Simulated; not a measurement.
System: PbSO$_{3}$, a cell derived from the structure in space group 11 by a strain and random displacements, 10 atoms in the cell.

```
Pb S O
1.0
     4.33824    0.05697   -0.04510
     0.06744    5.21640    0.01642
    -1.78648   -0.00372    6.08929
Pb S O
2 2 6
Direct
  0.11642 0.09445 0.35108
  0.82976 0.60080 0.78471
  0.55740 0.59916 0.22962
  0.38887 0.07559 0.88446
  0.20063 0.60409 0.20357
  0.73419 0.09283 0.91543
  0.65825 0.37806 0.38821
  0.26001 0.87211 0.74046
  0.25811 0.32917 0.73589
  0.67917 0.81595 0.38468
```

Level of theory: PBE, plane waves, PAW datasets (generated soft set 1).

Cutoff 420 eV; k-mesh 3×2×2 Γ-centred; Fermi–Dirac smearing of 0.15 eV; no spin polarisation; no spin–orbit coupling.

As given, the pressure is 17.63 GPa.

| atom | Fx (eV/Å) | Fy (eV/Å) | Fz (eV/Å) |
| --- | --- | --- | --- |
| Pb1 | 0.260 | 0.357 | -0.394 |
| Pb2 | -0.361 | -0.783 | 0.089 |
| S3 | -0.033 | -0.433 | -0.846 |
| S4 | -2.652 | 6.265 | 4.093 |
| O5 | -1.726 | 0.389 | -1.107 |
| O6 | 3.568 | -0.225 | 0.366 |
| O7 | 0.983 | -2.408 | 0.869 |
| O8 | -0.782 | -4.643 | -4.224 |
| O9 | 0.226 | -0.806 | 0.151 |
| O10 | 0.517 | 2.289 | 1.005 |

Q: The cell is scaled to 98 % of its volume at fixed fractional coordinates. What happens?

A: The pressure increases by 3.727 GPa to 21.355 GPa, a clamped-ion bulk modulus of about 184 GPa at this volume, and the free energy changes by +33.4 meV/atom.

| atom | Fx (eV/Å) | Fy (eV/Å) | Fz (eV/Å) |
| --- | --- | --- | --- |
| Pb1 | 0.323 | 0.377 | -0.473 |
| Pb2 | -0.448 | -0.808 | 0.141 |
| S3 | 0.249 | -0.440 | -1.357 |
| S4 | -3.014 | 6.605 | 4.627 |
| O5 | -2.195 | 0.394 | -1.172 |
| O6 | 4.161 | -0.181 | 0.443 |
| O7 | 1.049 | -2.796 | 1.149 |
| O8 | -0.935 | -5.183 | -4.664 |
| O9 | 0.203 | -0.630 | 0.029 |
| O10 | 0.606 | 2.661 | 1.277 |

The stress includes the program's correction for the finite plane-wave basis.

The k-mesh is coarse, so these values belong to this mesh and can lie far from the converged ones. Spin–orbit coupling is left out, which matters for 6p elements such as Tl, Pb and Bi.
